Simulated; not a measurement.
CaMg2Bi2:

```
Bi Ca Mg
1.0
     4.73000    0.00000    0.00000
    -2.36500    4.09630    0.00000
     0.00000    0.00000    7.68000
Bi Ca Mg
2 1 2
Direct
  0.66667 0.33333 0.75780
  0.33333 0.66667 0.24220
  0.00000 0.00000 0.00000
  0.66667 0.33333 0.37010
  0.33333 0.66667 0.62990
```

Base run:

* Program: an electronic-structure code
* Functional: LDA
* Potentials or basis: built-in PAW
* Cutoff: 420 eV (not typed: the program's choice for these potentials)
* k mesh: 7 × 7 × 4
* Occupations: fermi-dirac, width 0.05 eV
* Spin: no spin polarisation

Its results: band gap on the k mesh 0.47 eV, direct; pressure -1.7 GPa; largest force 0.102 eV/Å.

The run is repeated on the same cell with these changes: functional from LDA to PBEsol. What comes out?

Band gap on the k mesh 0.51 eV, direct; pressure -0.2 GPa; largest force 0.154 eV/Å.

PBEsol binds less tightly than LDA, so the same cell stands under more pressure.

Caveats: spin-orbit coupling is left out, which as a rule narrows the gap of such compounds by several tenths of an eV; the PAW data sets come from PBE, with cores solved anew for the run's functional, which leaves a small shift of forces and pressure.

Wall-clock times with 5 atoms in the input: PBEsol band structure, 9.3 s; LDA band structure, 13 s. They ran on 2 threads of Intel Xeon Platinum 8488C (Sapphire Rapids). Each time covers all that its run computed. The hosts were shared with other jobs. The program was a development build.
